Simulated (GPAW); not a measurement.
# ZnS (F-43m) in GPAW: notebook, part 2 of 2

GPAW 26.7.0. The steps go on from the part before.

### Step 3. Band structure, GLLB-SC

Contents of run.py:

```python
from ase.dft.bandgap import bandgap
from ase.io import read, write
from gpaw import GPAW, PW

atoms = read('ZnS.xyz')

calc = GPAW(mode=PW(600),
            xc='GLLBSC',
            kpts={'size': (7, 7, 7), 'gamma': True},
            occupations={'name': 'fermi-dirac', 'width': 0.05},
            nbands=18,
            convergence={'density': 1e-05, 'energy': 1e-05},
            maxiter=150,
            txt='gpaw.txt')
atoms.calc = calc
energy = atoms.get_potential_energy()
calc.write('gs.gpw')
write('result.traj', atoms)
print('Fermi level:', round(calc.get_fermi_level(), 4), 'eV')
print(f'Gap: {bandgap(calc)[0]:.4f} eV, direct: {bandgap(calc, direct=True)[0]:.4f} eV')

path = atoms.cell.bandpath('GXWKGLUWLK,UX', npoints=80, eps=1e-4)
bs_calc = calc.fixed_density(kpts=path, symmetry='off', nbands=28,
                             convergence={'bands': 'CBM+6.0', 'eigenstates': 1e-6}, txt='bands.txt')
bs = bs_calc.band_structure()
bs.write('bs.json')
print(f'Gap on the path: {bandgap(bs_calc)[0]:.4f} eV')

homo, lumo = bs_calc.get_homo_lumo()
response = calc.hamiltonian.xc.response
dxc_pot = response.calculate_discontinuity_potential(homo, lumo)
ks_gap, dxc = bs_calc.hamiltonian.xc.response.calculate_discontinuity(dxc_pot)
print(f'Kohn-Sham gap {ks_gap:.4f} eV, discontinuity {dxc:.4f} eV, gap {ks_gap + dxc:.4f} eV')
```

Contents of ZnS.xyz:

```xyz
2
Lattice="0.0000000000 2.7020000000 2.7020000000 2.7020000000 0.0000000000 2.7020000000 2.7020000000 2.7020000000 0.0000000000" Properties=species:S:1:pos:R:3 pbc="T T T"
Zn     4.0530000000      4.0530000000      4.0530000000
S      0.0000000000      0.0000000000      0.0000000000
```

Potentials or basis: the program's PAW data sets (release 1.2.1) made for this functional, pw.

On the command line:

```sh
$ OMP_NUM_THREADS=1 python run.py
```

gpaw.txt:

```text
___ ___ ___ _ _ _
 |   |   |_  | | | |
 | | | | | . | | | |
 |__ |  _|___|_____|  26.7.0
 |___|_|

Input parameters:
  convergence: {density: 1e-05,
                energy: 1e-05}
  kpts: {gamma: True,
         size: (7, 7, 7)}
  maxiter: 150
  mode: {ecut: 600.0,
         name: pw}
  nbands: 18
  occupations: {name: fermi-dirac,
                width: 0.05}
  xc: GLLBSC

System changes: positions, numbers, cell, pbc, initial_charges, initial_magmoms

Initialize ...

species:
  Zn:
    name:    Zinc
    Z:       30.0
    valence: 12
    core:    18
    charge:  0.0  # [|e|]
    compensation charges:
      type: gauss
      rc: 0.37  # [Å]
      lmax: 2
    cutoffs:
      filter: 2.14  # [Å]
      core: 2.23  # [Å]
    projectors
    | kind |    occ | energy [eV] | rcut [Å] |
    |------|--------|-------------|----------|
    |   4s |  2.000 |      -8.797 |    1.286 |
    |   4p |  0.000 |      -3.452 |    1.270 |
    |   3d | 10.000 |     -13.837 |    1.180 |
    |    s |        |      18.415 |    1.286 |
    |    p |        |      23.759 |    1.270 |
    |    d |        |      13.374 |    1.180 |

    Using partial waves for Zn as LCAO basis

  S:
    name:    Sulfur
    Z:       16.0
    valence: 6
    core:    10
    charge:  0.0  # [|e|]
    compensation charges:
      type: gauss
      rc: 0.24  # [Å]
      lmax: 2
    cutoffs:
      filter: 1.77  # [Å]
      core: 1.66  # [Å]
    projectors
[... 94 lines left out ...]
  |  1.000 | SCREENING  | GGA_X_PBE_SOL with 2 nearest neighbor stencil |
  |  1.000 | RESPONSE   | eps=0.0500 eV                                 |
  |  1.000 | XC         | GGA_C_PBE_SOL with 2 nearest neighbor stencil |
  -----------------------------------------------------------------------

Number of atoms: 2
Number of atomic orbitals: 13
Number of bands in calculation: 18
Number of valence electrons: 18
Bands to converge: occupied

... initialized

Initializing position-dependent things.

Density initialized from atomic densities
Creating initial wave functions:
  13 bands from LCAO basis set
  5 bands from random numbers

                    Zn

       S

Atomic positions and initial magnetic moments

Positions:
   0 Zn     4.053000    4.053000    4.053000    ( 0.0000,  0.0000,  0.0000)
   1 S      0.000000    0.000000    0.000000    ( 0.0000,  0.0000,  0.0000)

Unit cell:
           periodic     x           y           z      points  spacing
  1. axis:    yes    0.000000    2.702000    2.702000    24     0.1300
  2. axis:    yes    2.702000    0.000000    2.702000    24     0.1300
  3. axis:    yes    2.702000    2.702000    0.000000    24     0.1300

  Lengths:   3.821205   3.821205   3.821205
  Angles:   60.000000  60.000000  60.000000

Effective grid spacing dv^(1/3) = 0.1418

iter:   1    -8.035468
iter:   2    -8.206227   -1.22  -1.21
iter:   3    -7.410894   -2.05  -1.14
iter:   4    -7.189269   -2.05  -1.56
iter:   5    -7.227943   -2.24  -1.48
iter:   6    -7.105277   -2.83  -1.82
iter:   7    -7.123834   -3.96  -1.74
iter:   8    -7.285219   -2.53  -1.70
iter:   9    -7.267169   -3.16  -2.07
iter:  10    -7.295174   -4.42  -2.38
iter:  11    -7.314209   -4.71  -2.81
iter:  12    -7.319432   -5.83  -3.84
iter:  13    -7.319319   -7.14  -4.31
iter:  14    -7.318981   -8.00c -4.49
iter:  15    -7.319101   -8.53c -4.63
iter:  16    -7.319088c  -9.37c -5.39c

Converged after 16 iterations.

Dipole moment: (2.543937, 2.543937, 2.543937) |e|*Ang

Energy contributions relative to reference atoms: (reference = -59661.916395)

Kinetic:        +41.580920
Potential:      -37.505707
External:        +0.000000
XC:             -11.690148
Entropy (-ST):   -0.000000
Local:           +0.295847
SIC:             +0.000000
--------------------------
Free energy:     -7.319088
Extrapolated:    -7.319088

GLLBSC response reference energy: 2.19593 eV (from HOMO)

Showing only first 2 kpts
 Kpt  Band  Eigenvalues  Occupancy
  0     7      2.19590    2.00000
  0     8      2.19590    2.00000
  0     9      4.74894    0.00000
  0    10      8.84835    0.00000

  1     7      1.70127    2.00000
  1     8      1.70127    2.00000
  1     9      6.08278    0.00000
  1    10      8.00882    0.00000

Fermi level: 3.86143

Gap: 2.553 eV
Transition (v -> c):
  (s=0, k=0, n=8, [0.00, 0.00, 0.00]) -> (s=0, k=0, n=9, [0.00, 0.00, 0.00])
No difference between direct/indirect transitions
Writing to gs.gpw (mode='')
```

stdout:

```text
Fermi level: 3.8614 eV
Gap: 2.5530 eV, direct: 2.5530 eV
Gap on the path: 2.5530 eV
Kohn-Sham gap 2.5530 eV, discontinuity 1.0389 eV, gap 3.5920 eV
```

Results:

```yaml
Band_gap_on_the_k_mesh_with_the_derivative_discontinuity: 3.59 eV
Band_gap_of_the_Kohn-Sham_levels: 2.55 eV
Derivative_discontinuity: 1.04 eV
```

Levels at the corners of the path, in eV from the valence-band top:
```
point  band 6  band 7  band 8  band 9  band 10  band 11  band 12  band 13
    Γ   -6.85    0.00    0.00    0.00     2.55     6.65     6.65     6.65
    X   -6.57   -4.61   -2.11   -2.11     3.86     4.29    11.39    12.27
    W   -6.43   -4.48   -2.67   -2.57     6.10     6.20     8.26     8.52
    K   -6.47   -4.53   -3.00   -1.73     4.48     6.24     9.70    10.06
    Γ   -6.85    0.00    0.00    0.00     2.55     6.65     6.65     6.65
    L   -6.62   -5.09   -0.83   -0.83     3.62     7.21     7.21     9.40
    U   -6.47   -4.53   -3.00   -1.73     4.48     6.24     9.70    10.06
    W   -6.43   -4.48   -2.67   -2.57     6.10     6.20     8.26     8.52
    L   -6.62   -5.09   -0.83   -0.83     3.62     7.21     7.21     9.40
    K   -6.47   -4.53   -3.00   -1.73     4.48     6.24     9.70    10.06
    U   -6.47   -4.53   -3.00   -1.73     4.48     6.24     9.70    10.06
    X   -6.57   -4.61   -2.11   -2.11     3.86     4.29    11.39    12.27
```

Caveat: the GLLB-SC gap is the Kohn-Sham gap of the path plus the derivative discontinuity; a model potential gives levels but no total energy.

### Step 4. Comparison with measurements

Step 2. Against the measured gap of ZnS, 3.85 eV (direct; 19 K; quoted in “Electronic, vibrational, and thermodynamic properties of ZnS (zincblende and rocksalt structure)”, 2009, arxiv:0911.5022), the calculated 2.12 eV is off by -1.73 eV. The value is that of PBE in an atomic basis (GPAW PAW data sets (gpaw-data 1.2.1), lcao:dzp), whose error adds to the functional's,, without temperature or zero-point motion. Semilocal functionals fall short of measured gaps as a rule.

Step 3. A measured gap of ZnS is 3.85 eV (direct; 19 K; quoted in “Electronic, vibrational, and thermodynamic properties of ZnS (zincblende and rocksalt structure)”, 2009, arxiv:0911.5022); the calculated 3.59 eV misses it by -0.26 eV. The value is that of GLLB-SC, without temperature or zero-point motion.
